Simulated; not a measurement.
VRu: a fit and a missing row

VRu, Pm-3m, a = 2.971 Å. The structure is a COD entry; whether it is the stable form wasn't checked. The program: PBEsol, PAW, 420 eV, Γ-centred 14×14×14 mesh on 2 atoms, Gaussian smearing 0.10 eV; collinear spin, largest moment 0.3 μB. Symmetry fixes shape and atoms, so the cell is only scaled; pressure is positive in compression.

```tsv
V (Å³/atom)	P (GPa)
11.541	46.28
11.935	31.69
12.328	19.29
12.722	8.76
13.115	0.00
13.509	?
13.902	-13.44
14.427	-20.33
```

Q: Take V0 = 13.115 Å³/atom, fit the third-order Birch–Murnaghan form to the other rows, and predict the missing pressure.

A: With the Eulerian strain f = ½[(V0/V)^(2/3) − 1] and y = P/[3f(1 + 2f)^(5/2)], the form is the line y = B0 + 1.5 B0 (B0′ − 4) f. Rows (f, y): 0.04449, 280.2; 0.03244, 278.3; 0.02106, 275.4; 0.01024, 271.1; -0.01905, 259.2; -0.03079, 258.0. Means f = 0.009732, y = 270.37; Σ(Δf)² = 0.004323, ΣΔfΔy = 1.402; the slope is their ratio. y = 267.2 + 324.3 f GPa, so B0 = 267.2 GPa and B0′ = 4 + 2 × (324.3)/(3 × 267.2) = 4.81. At V = 13.509, f = -0.00977, y = 264.03 and P = -7.37 GPa. The run gave -7.28 GPa, so the fit is 0.09 GPa too low, within the rms miss on the fitted rows (0.12 GPa). Note that the largest moment runs from 0.00 to 0.68 μB along the series.

The largest moment runs from 0.00 to 0.68 μB along the series, so B0 and B0′ hold the change of the moment too.

Wall times with 2 atoms in the input, where recorded: PBEsol single point (7 runs), 11 to 27 s each on one thread of Arm Neoverse V2; PBEsol cell relaxation, 65 s on one thread of Arm Neoverse V1. Each time covers all that its run computed. The hosts were shared, so the times are rough. The program was a development build.
